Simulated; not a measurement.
Crystal: GaAs.

```
As Ga
1.0
     3.99359    0.00000    0.00000
    -1.99680    3.45855    0.00000
     0.00000    0.00000    6.58611
As Ga
2 2
Direct
  0.66667 0.33333 0.87402
  0.33333 0.66667 0.37402
  0.66667 0.33333 0.49998
  0.33333 0.66667 0.99998
```

Measurements of this composition are mostly on another form, of space group No. 216.

```yaml
Program: an electronic-structure code
Task: relaxation of cell and atoms
Functional: PBEsol
Dispersion: D3(BJ)
Potentials_or_basis: built-in PAW
Cutoff: "420 eV (not typed: the program's choice for these potentials)"
k_mesh: 8 × 8 × 4
Occupations: fermi-dirac, width 0.05 eV
Spin: no spin polarisation
```

At the start: volume 22.74 Å³/atom.

Task: Where does the relaxation end?

Result: It ends after 4 steps and the volume is 21.96 Å³/atom (-3.4 %); space group P6_3mc (No. 186, to 0.05 Å).

Step by step:
```
step  energy change (eV)  largest force (eV/Å)  volume (Å³)
   1              0.0000                0.0047        90.97
   2             -0.0241                0.0035        88.27
   3             -0.0246                0.0017        87.83
   4             -0.0240                0.0017        87.83
```

Final structure:
```
CELL_PARAMETERS angstrom
3.94734 0.00000 0.00000
-1.97367 3.41849 0.00000
0.00000 0.00000 6.50921
ATOMIC_POSITIONS crystal
As 0.66667 0.33333 0.87388
As 0.33333 0.66667 0.37388
Ga 0.66667 0.33333 0.50012
Ga 0.33333 0.66667 0.00012
```

Caveat: the plane-wave basis is chosen anew once the cell has moved, so the energies of steps on either side of that aren't comparable; the PAW data sets come from PBE, with cores solved anew for the run's functional, which leaves a small shift of forces and pressure.

Timing: the PBEsol+D3(BJ) cell relaxation behind this (4 atoms in its input) needed 51 s on 2 threads of Intel Xeon at 2.5 GHz (Skylake/Cascade Lake), with a peak memory of 0.43 GiB. Launch command: `dft run input.yaml --threads 2 --pin off --max-ram 5632MiB --backend cpu --events-out ev --progress --plain --runs-dir out`. The host was shared with other jobs. The program was a development build.
